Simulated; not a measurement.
**Calculated ³³S NMR of the central transition for CdAg₂GeS₄**

Cell: a computed structure from the Materials Project (it need not be an observed phase), atoms as given.

Space group Pmn2_1 (No. 31); a = 7.7880, b = 7.0445, c = 6.6362 Å.

```
site  Wyckoff  site symmetry       x       y       z
  Cd       2a            m..  0.0000  0.1445  0.0158
  Ag       4b              1  0.2430  0.3238  0.4947
  Ge       2a            m..  0.5000  0.1737  0.0121
  S9       2a            m..  0.0000  0.8199  0.1766
 S10       4b              1  0.7685  0.6663  0.6191
 S11       2a            m..  0.0000  0.1212  0.6310
```

One atom of each set is listed.

Computed with an electronic-structure code: DFT, PBE, plane waves and PAW, scalar-relativistic, 420 eV cutoff, Γ-centred 4×4×4 k-points, Fermi–Dirac smearing 0.02 eV.

³³S has I = 3/2 and Q = -69.40 mb (Pyykkö 2018); at 21.1 T its Larmor frequency is ν₀ = 69.0 MHz. Only the quadrupole interaction is simulated: positions count from each site's isotropic chemical shift, and shift anisotropy, dipolar and J coupling are left out.

Question: What does the ³³S spectrum (static powder) show for each site?

Answer: 

```csv
site,first shell,C_Q (MHz),η,P_Q (MHz),δ_QIS (ppm),breadth (kHz)
S9,"1 Ge at 2.23 Å, 1 Cd at 2.52 Å, 2 Ag at 2.55 Å",-22.9,0.40,23.5,-2904,1346
S10,"1 Ge at 2.24 Å, 2 Ag at 2.50–2.55 Å, 1 Cd at 2.57 Å",-19.3,0.30,19.6,-2020,892
S11,"1 Ge at 2.22 Å, 2 Ag at 2.54 Å, 1 Cd at 2.56 Å",-21.4,0.60,22.7,-2698,1335
```

δ_QIS = −(ν_Q²/30ν₀²)[I(I+1) − 3/4](1 + η²/3) × 10⁶ ppm with ν_Q = 3|C_Q|/[2I(2I−1)]; it falls as 1/B₀² in ppm, and the breadth as 1/B₀ in kHz.

At S9, S10 and S11 V_zz points along its shortest bond, to Ge (within 5°) in each case.

With ν_Q/ν₀ up to 0.17, terms beyond second order are no longer negligible.

Without spin–orbit coupling (the program notes it for Ag and Cd) the gradients can shift by some per cent, and by up to a factor of two, as the program warns.

Hardware: 1 thread of Arm Neoverse V2 (aarch64; 8 cores open to the job, memory cap 2.5 GiB, no GPU), a shared host with a load of 0.6 a core. Wall time 2.2 min, CPU time 2.2 min, peak memory 1.1 GiB.
